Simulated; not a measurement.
# ThS: convergence with the PAW cutoff

Aim: hold ThS and all else fixed and vary the PAW cutoff, to see how far energy and properties move.

Computed with an electronic-structure code (DFT, PBE, PAW with the program's default frozen-core files, scalar-relativistic, unless a step's input says otherwise).

### Step 1. The starting structure

It takes space group Fm-3m (No. 225, cubic). The conventional cell has a = 5.682 Å, b = 5.682 Å, c = 5.682 Å, α = 90.00°, β = 90.00°, γ = 90.00°. Th (site symmetry m-3m) has 6 S at 2.84 Å as nearest neighbours. S (site symmetry m-3m) is surrounded by 6 Th at 2.84 Å.

Structure file:

```
CELL_PARAMETERS angstrom
0.00000 2.84100 2.84100
2.84100 0.00000 2.84100
2.84100 2.84100 0.00000
ATOMIC_POSITIONS crystal
Th 0.00000 0.00000 0.00000
S 0.50000 0.50000 0.50000
```

The cell comes from a crystallographic database entry that wasn't checked; take it as a given geometry, which may be far from equilibrium.

Atoms are numbered in the order of the input: Th1, S2.

### Step 2. With PAW files, cutoff 150 eV

input.yaml

```yaml
crystal:
  lattice:
    - [0.0, 2.841, 2.841]
    - [2.841, 0.0, 2.841]
    - [2.841, 2.841, 0.0]
  atoms:
    - { symbol: Th, position: [0.0, 0.0, 0.0] }
    - { symbol: S, position: [0.5, 0.5, 0.5] }
kpoints:
  mp_grid: { grid: [7, 7, 7] }
scf:
  occupations: { method: fermi_dirac, width: 0.03 }
hamiltonian:
  xc: pbe
  pseudopotentials: { kind: paw }
output:
  forces: true
  stress: true
  eigenvalues: true
  efg: { contact_densities: true }
basis:
  ecutwfc: 150
```

Run with:

```sh
$ dft run input.yaml --threads 1 --pin off --max-ram 2048MiB --backend cpu --events-out ev --progress --plain --runs-dir out
```

### Step 3. With PAW files, cutoff 250 eV

input.yaml: that of step 2 with these lines changed.

```diff
@@ -21,2 +21,2 @@
 basis:
-  ecutwfc: 150
+  ecutwfc: 250
```

### Step 4. With PAW files, cutoff 300 eV

input.yaml: that of step 3 with these lines changed.

```diff
@@ -21,2 +21,2 @@
 basis:
-  ecutwfc: 250
+  ecutwfc: 300
```

### Step 5. With PAW files, cutoff 350 eV

input.yaml: that of step 4 with these lines changed.

```diff
@@ -20,3 +20,7 @@
   efg: { contact_densities: true }
+  write_density: true
+  write_potential: true
+  elf: true
+  volumetric_format: npy
 basis:
-  ecutwfc: 300
+  ecutwfc: 350
```

### Step 6. With PAW files, cutoff 800 eV

input.yaml: that of step 5 with these lines changed.

```diff
@@ -20,7 +20,3 @@
   efg: { contact_densities: true }
-  write_density: true
-  write_potential: true
-  elf: true
-  volumetric_format: npy
 basis:
-  ecutwfc: 350
+  ecutwfc: 800
```

(Steps that only read results are left out.)

**Question.** What will these runs give? Wanted: energy error of the loosest run; pressure, lowest to highest.

**Answer**, as computed:

| quantity | value |
| --- | --- |
| energy error of the loosest run (PAW) | 3349.7 meV/atom |
| within 1 meV/atom from | no run before the tightest |
| pressure, lowest to highest (PAW) | 1.87 to 3.89 GPa |

At the loosest setting in the table the energy misses the tightest run by 3349.7 meV/atom; even the run before the tightest is more than 1 meV/atom away, so the sweep hasn't shown convergence. The energy falls at every step, as a growing basis should make it. The pressure spans 2.02 GPa (PAW). Spin-orbit coupling is left out, though the cell holds Th; in elements this heavy it can shift bands and gaps by tenths of an eV.

Cost: 5 timed runs behind this (inputs of 2 atoms) took 2.1 to 2.8 s of wall time each (median 2.1 s), on one thread of Intel Xeon 6975P-C (Granite Rapids). The hosts were shared, and the program was a development build.
